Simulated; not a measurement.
The cell is COD entry 9009913, as deposited and not checked against the literature; nothing was relaxed.

P₂Ru: DFT, PBE, PAW with the program's default frozen-core files, scalar-relativistic.

```yaml
crystal:
  lattice:
    - [5.1169, 0.0, 0.0]
    - [0.0, 5.8915, 0.0]
    - [0.0, 0.0, 2.8709]
  atoms:
    - { symbol: P, position: [0.1617, 0.3727, 0.0] }
    - { symbol: P, position: [0.8383, 0.6273, 0.0] }
    - { symbol: P, position: [0.6617, 0.1273, 0.5] }
    - { symbol: P, position: [0.3383, 0.8727, 0.5] }
    - { symbol: Ru, position: [0.0, 0.0, 0.0] }
    - { symbol: Ru, position: [0.5, 0.5, 0.5] }
kpoints:
  mp_grid: { grid: [7, 6, 12] }
  band_path:
    path:
      - [0.0, 0.0, 0.0]
      - [0.5, 0.0, 0.0]
      - [0.5, 0.5, 0.0]
      - [0.0, 0.5, 0.0]
      - [0.0, 0.0, 0.0]
      - [0.0, 0.0, 0.5]
      - [0.5, 0.0, 0.5]
      - [0.5, 0.5, 0.5]
      - [0.0, 0.5, 0.5]
    npoints: 8
scf:
  occupations: { method: fermi_dirac, width: 0.05 }
hamiltonian:
  xc: pbe
  pseudopotentials: { kind: paw }
output:
  forces: true
  stress: true
  eigenvalues: true
  efg: { contact_densities: true }
  populations: true
  bader: true
  dos: { projected: true, de: 0.2, e_range: [-14, 8] }
```

Output:

```
Ru: output.efg is read without spin–orbit coupling, which moves field gradients at and beside such atoms by some per cent and up to a factor of two; PAW files take it under magnetization.noncollinear and magnetization.spin_orbit
Engine: dft
Pseudopotentials: kind: paw
Pseudopotential: P, paw, valence charge 5, recommended cutoff 420 eV (normal)
Pseudopotential: Ru, paw, valence charge 16, recommended cutoff 420 eV (normal)
Functional definition: PBE
  parameter kappa = 0.804
  parameter beta = 0.06672455060314922
  exchange = pbe_x(kappa = kappa, mu = beta*pi^2/3)
  correlation = pbe_c(beta = beta)
Crystal: 6 atoms, lattice volume = 86.547 Å³
Basis set: ecut = 420 eV, 1671 PW (Γ), exchange–correlation on 72×80×40 points (8 copies of the dense FFT grid, shifted against one another)
Bands: 32, of which v1, the nominal top of the filled ones, is band 26 counted from 1 (25 counted from 0)
Symmetry: 8 space group operations
Space group: Pnnm (ITA 58), of the structure as read, at distance tolerance 4.4e-5 Å
k-points: 112 of 504
Non-local potential: P, projectors of the file, l = 0: 2, l = 1: 2, l = 2: 2
Non-local potential: Ru, projectors of the file, l = 0: 3, l = 1: 2, l = 2: 2, l = 3: 1
PAW form: soft (Blöchl's): semilocal exchange-correlation on the pseudo side does not see the compensation charge
PAW one-centre angular grid: P, 110 points (default); XC on 64 Gauss nodes
PAW one-centre angular grid: Ru, 590 points (default); XC on 64 Gauss nodes
Initial density: superposition of atomic densities (neutral atoms: chi_scale 0, normalization atom), corrected by the library's trained network
Initial wavefunctions: pseudopotential atomic-orbital guess
Functional: x = pbe(κ = 0.804, μ = 0.2195149727645171), c = pbe(β = 0.06672455060314922)
SCF iter   1: F=—  HF=-14783.865817 eV  |F-HF|=—  |Δ(HF+E_count)|=         —  Δρ=5.35e-3  dr2=2.33e-2  ethr=1.77e-3  ⟨swp⟩=7.5  Hψ=16957  notcnv=0
preconditioner: auto → Resta (q_TF=auto, 2.506 Å⁻¹)  ε∞=10.7  [insulator: Δε(μ)=0.463 eV  Ē_g=7.698 eV  σ=0.050 eV  W_gap=0.98  n_scr=22 (ndim 8)  ℏωp=23.9 eV  f_vac=0.000  D(μ)=0.01/eV (n_scr^D=0)  ε∞_Penn≈10.7]
SCF iter   2: F=—  HF=-14783.863214 eV  |F-HF|=—  |Δ(HF+E_count)|=   2.60e-3  Δρ=2.42e-3  dr2=3.65e-3  ethr=4.48e-5  ⟨swp⟩=2.1  Hψ=5658  notcnv=0  defer=8
SCF iter   3: F=—  HF=-14783.862911 eV  |F-HF|=—  |Δ(HF+E_count)|=   3.03e-4  Δρ=4.55e-4  dr2=1.37e-4  ethr=7.03e-6  ⟨swp⟩=2.7  Hψ=6274  notcnv=0  defer=8
SCF iter   4: F=—  HF=-14783.862933 eV  |F-HF|=—  |Δ(HF+E_count)|=   2.20e-5  Δρ=9.73e-5  dr2=7.64e-6  ethr=2.63e-7  ⟨swp⟩=2.4  Hψ=5682  notcnv=0  defer=8
SCF iter   5: F=—  HF=-14783.862986 eV  |F-HF|=—  |Δ(HF+E_count)|=   5.26e-5  Δρ=2.15e-5  dr2=3.03e-7  ethr=1.47e-8  ⟨swp⟩=2.5  Hψ=5445  notcnv=0  defer=8
SCF iter   6: F=-14783.862986 eV  HF=-14783.862986 eV  |F-HF|=2.97e-9  |Δ(HF+E_count)|=   1.25e-7  Δρ=3.20e-6  dr2=6.49e-9  ethr=1.92e-10  ⟨swp⟩=7.0  Hψ=15471  notcnv=0
SCF 1 converged in 6 iterations: F = -14783.862986 eV  dr2 = 6.49e-9
  greatest PAW one-centre occupation: 0.998 electrons in one spin orbital (limit 2), on the Ru atom at site 5 (counted from 0), in its partial waves of l = 0
NSCF: frozen V_eff on 65 k-points
SCF converged after 6 iterations
Free energy (F): -14783.862986 eV
Harris-Foulkes:  -14783.862986 eV  (|F-HF|=2.97e-9)
Internal energy: -14783.862912 eV  (E = F + TS)
E sigma→0 (E₀):  -14783.862949 eV
Entropy (-TS):   -0.000074 eV (-0.012 meV/atom)
Fermi energy:    14.140490 eV
--- Per-component energies (eV) ---
  E_band       = -242.673887
  E_kinetic    = 1320.760962
  E_local      = -4210.542553  (includes V_loc(G=0)·N_el)
  E_nonlocal   = 818.640718
  E_hartree    = 1515.514544
  E_xc         = -632.566061
  E_vxc        = -729.179498  (∫ρ·V_xc dr)
  E_paw        = -9198.833686  (= ΣΔE_a)
  E_vpaw       = -473.381936  (= ΣTr[D̂ρ^β])
  E_aug_tail   = -0.000356  (compensation charges beyond the density's cutoff)
  E_ewald      = -4396.836480
  E_smearing   = -0.000074  (= −TS)
  E_closure    = 0.000000  (closes the sum)
  Σ components = -14783.862986   (vs F -14783.862986, Δ=0.00e0)
--- Forces (eV/Å), atoms counted from 1 ---
  atom   1  P      0.00023190    -0.04150506    -0.00000000
  atom   2  P     -0.00023190     0.04150506     0.00000000
  atom   3  P      0.00023190     0.04150506    -0.00000000
  atom   4  P     -0.00023190    -0.04150506     0.00000000
  atom   5  Ru     0.00000000    -0.00000000    -0.00000000
  atom   6  Ru     0.00000000    -0.00000000     0.00000000
  max |Σ_I F_I| component: 6.94e-18 eV/Å
--- Stress (GPa, compression-positive) ---
        3.792060       0.000000       0.000000
        0.000000       3.465107       0.000000
        0.000000       0.000000       4.119829
  P = ⅓ Tr σ = 3.7923 GPa (37.923 kbar)
--- PAW observables at the nuclei: V_zz in 10²¹ V/m², potentials from the cell's mean, atoms counted from 1 ---
  atom   1  P  V_zz =    -7.646030   η = 0.7135   by run symmetry: allowed
            electrostatic potential = -1500.667359 V   contact ρ = 16022.843019 e/Å³
  atom   2  P  V_zz =    -7.646030   η = 0.7135   by run symmetry: allowed
            electrostatic potential = -1500.667359 V   contact ρ = 16022.843019 e/Å³
  atom   3  P  V_zz =    -7.646030   η = 0.7135   by run symmetry: allowed
            electrostatic potential = -1500.667359 V   contact ρ = 16022.843019 e/Å³
  atom   4  P  V_zz =    -7.646030   η = 0.7135   by run symmetry: allowed
            electrostatic potential = -1500.667359 V   contact ρ = 16022.843019 e/Å³
  atom   5  Ru V_zz =   +15.458243   η = 0.9725   by run symmetry: allowed
            electrostatic potential = -6796.005179 V   contact ρ = 719482.081020 e/Å³
  atom   6  Ru V_zz =   +15.458243   η = 0.9725   by run symmetry: allowed
            electrostatic potential = -6796.005179 V   contact ρ = 719482.081020 e/Å³
--- Band table (eV; the first three rows and the last of 112) ---
  k-point 0: bands = ["-58.4183", "-58.4181", "-28.5768", "-28.5729", "-28.4262", "-28.4251", "-28.2685", "-28.2618", "-0.1485", "1.7366", "4.1682", "4.7496", "7.2872", "8.4137", "8.9409", "9.7763", "10.1676", "10.9655", "11.0084", "11.5974", "11.8363", "11.9067", "12.6925", "13.0825", "13.3581", "13.6196", "15.4848", "17.0025", "17.3729", "17.8725", "18.6412", "19.7764"]
  k-point 1: bands = ["-58.4166", "-58.4164", "-28.5741", "-28.5703", "-28.4470", "-28.4460", "-28.2664", "-28.2599", "-0.0347", "1.8334", "4.2325", "4.7891", "7.4061", "8.5586", "9.0879", "9.8467", "9.9206", "10.7931", "10.9558", "11.5740", "12.0334", "12.0436", "12.6762", "12.9775", "13.1356", "13.4983", "15.0233", "16.3923", "17.3486", "17.9021", "18.8304", "19.9072"]
  k-point 2: bands = ["-58.4117", "-58.4115", "-28.5667", "-28.5633", "-28.5036", "-28.5027", "-28.2606", "-28.2547", "0.3014", "2.1137", "4.4150", "4.8962", "7.7398", "8.9801", "9.4222", "9.4571", "10.0773", "10.4729", "10.5965", "11.4036", "12.1212", "12.3871", "12.6199", "12.6860", "12.7610", "13.2130", "14.4708", "15.3448", "17.2407", "17.7027", "18.8126", "19.2436"]
  k-point 111: bands = ["-58.3918", "-58.3918", "-28.7315", "-28.7315", "-28.5355", "-28.5355", "-28.2349", "-28.2349", "2.9745", "2.9745", "5.8062", "5.8062", "7.5884", "7.5884", "8.5468", "8.5468", "9.8006", "9.8006", "10.3786", "10.3786", "11.9276", "11.9276", "12.3870", "12.3870", "13.5540", "13.5540", "15.4699", "15.4699", "16.6775", "16.6775", "18.4820", "18.4820"]
--- Löwdin populations: 6 sites ---
  site symbol       q [e]
     0      P      4.8926
     1      P      4.8926
     2      P      4.8926
     3      P      4.8926
     4     Ru     15.9612
     5     Ru     15.9612
  spilling = 0.009753 (of n_electrons = 52.000000)
--- Bader charges: 6 sites ---
  site symbol  charge [e]  shift [e]
     0      P     -0.0685     0.0019
     1      P     -0.0685     0.0019
     2      P     -0.0685     0.0019
     3      P     -0.0685     0.0019
     4     Ru      0.1371     0.0039
     5     Ru      0.1371     0.0039
  estimated error of the sums over rays = 5.1e-4 e
```

populations.tsv:

```
# site	symbol	l	j	q
# orbitals = lowdin
# n_electrons = 52.000000
# spilling = 0.009753
0	P	0_3S	-	1.531103
0	P	1_3P	-	3.361503
1	P	0_3S	-	1.531103
1	P	1_3P	-	3.361503
2	P	0_3S	-	1.531103
2	P	1_3P	-	3.361503
3	P	0_3S	-	1.531103
3	P	1_3P	-	3.361503
4	Ru	0_4S	-	1.951958
4	Ru	0_5S	-	0.588604
4	Ru	1_4P	-	5.991386
4	Ru	2_4D	-	7.429259
5	Ru	0_4S	-	1.951958
5	Ru	0_5S	-	0.588604
5	Ru	1_4P	-	5.991386
5	Ru	2_4D	-	7.429259
```

bader_charges.tsv:

```
# site	symbol	x_ang	y_ang	z_ang	partial_charge_e	electrons	volume_ang3	relative_density_drop	shared_charge_e	partial_wave_shift_e
# quadrature_error_electrons = 5.1e-4
0	P	0.8274	2.1958	0.0000	-0.06854	15.06854	14.55	-	-0.06854	0.00193
1	P	4.2895	3.6957	0.0000	-0.06853	15.06853	14.55	-	-0.06853	0.00193
2	P	3.3859	0.7500	1.4354	-0.06853	15.06853	14.55	-	-0.06853	0.00193
3	P	1.7310	5.1415	1.4354	-0.06854	15.06854	14.55	-	-0.06854	0.00193
4	Ru	0.0000	0.0000	0.0000	0.13707	43.86293	14.18	-	0.13707	0.00386
5	Ru	2.5585	2.9458	1.4354	0.13707	43.86293	14.18	-	0.13707	0.00386
```

Timing: the run behind this (6 atoms in its input) took 61 s on 2 threads (processor not recorded). The program was a development build.
